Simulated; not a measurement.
A plane-wave DFT run (scalar-relativistic PAW potentials unless the input names others): input and command.

```yaml
crystal:
  lattice:
    - [5.639323, 0.23919, 1.426403]
    - [0.195596, 6.265999, -0.177994]
    - [1.374105, -0.146764, 5.669905]
  atoms:
    - { symbol: Al, position: [0.888024917, 0.6764443669, 0.3268754911] }
    - { symbol: Al, position: [0.9021886622, 0.2536972992, 0.7977118634] }
    - { symbol: Al, position: [0.4334764922, 0.0082375841, 0.7994807948] }
    - { symbol: Cl, position: [0.2462806493, 0.8336679782, 0.2057027104] }
    - { symbol: Cl, position: [0.0241347155, 0.3513080923, 0.3792603963] }
    - { symbol: Cl, position: [0.868647632, 0.6075261891, 0.9571250686] }
    - { symbol: O, position: [0.6145943797, 0.8008309059, 0.567402033] }
    - { symbol: O, position: [0.6048350339, 0.1715112402, 0.8941031571] }
    - { symbol: O, position: [0.1611661369, 0.120246233, 0.7949521814] }
basis:
  ecutwfc: 420
kpoints:
  mp_grid: { grid: [4, 3, 4] }
hamiltonian:
  xc: pbe
  dispersion: d3bj
  hubbard: { sites: [{ species: Al, l: f, u_eff: 4.0 }] }
scf:
  occupations: { method: gaussian, width: 0.02 }
  max_iter: 75
output:
  forces: true
  eigenvalues: true
  stress: true
```

```bash
dft run input.yaml --threads 2 --pin off --max-ram 4096MiB --backend cpu --events-out ev --progress --plain --runs-dir out
```

Q: Will this input run?

A: The program refuses it, because of a U on a shell that isn't there (hamiltonian.hubbard: not typed → {"sites": [{"species": "Al", "l": "f", "u_eff": 4.0}]}). Without that key it is accepted.

Abridged log:
```
Error: inconsistent input (hamiltonian.hubbard.sites[].l, hamiltonian.hubbard.sites[].shell): the file of Al doesn't list 4f, and it can't be added: PBE doesn't bind the shell 4f of the free atom, whose level lies at +1.02 eV. Type an atom or ion with it (hamiltonian.pseudopotentials.projection_atoms), take another file or name another shell
```